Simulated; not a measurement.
Runs of the program on GeSe. It takes space group Fm-3m (No. 225, cubic). The conventional cell has a = 5.617 Å, b = 5.617 Å, c = 5.617 Å, α = 90.00°, β = 90.00°, γ = 90.00°. Se (site symmetry m-3m) has 6 Ge at 2.81 Å as nearest neighbours. Ge (site symmetry m-3m) has 6 Se at 2.81 Å as nearest neighbours. Measurements of this composition are mostly on another form, of space group No. 62.

| task | level | potentials or basis | spin | cell | k mesh | cutoff (eV) | pressure (GPa) | relaxed volume (Å³/atom) |
| --- | --- | --- | --- | --- | --- | --- | --- | --- |
| relaxation of cell and atoms | PBEsol | all-electron LAPW, relativistic spinors | SOC, no magnetisation | relaxed | 6 × 6 × 6 | - | 0.0 | 21.45 |
| relaxation of cell and atoms | PBEsol | all-electron LAPW, scalar-relativistic | off | relaxed | 6 × 6 × 6 | - | 0.0 | 21.45 |
| relaxation of cell and atoms | BLYP | all-electron LAPW, scalar-relativistic | off | relaxed | 8 × 8 × 8 | - | 0.0 | (a) |
| band structure | PBEsol | all-electron LAPW, scalar-relativistic | off | as given | 6 × 6 × 6 | 212 | -2.0 | - |
| relaxation of cell and atoms | PBEsol | all-electron LAPW, scalar-relativistic | off | relaxed | 8 × 8 × 8 | - | 0.0 | 21.50 |

Alike in all rows: smearing fermi-dirac 0.05 eV; basis error allowed 0.001 eV/atom.

Fill in the values left out.

(a) 24.74.

Wall-clock times with 2 atoms in the input: PBEsol band structure, 8.2 s; PBEsol cell relaxation (2 runs), 16 to 23 s each; BLYP cell relaxation, 28 s; PBEsol cell relaxation with spin-orbit coupling, 2 min. They ran on one thread of Arm Neoverse V1. Each time covers all that its run computed. The hosts were shared, so the times are rough. The program was a development build.
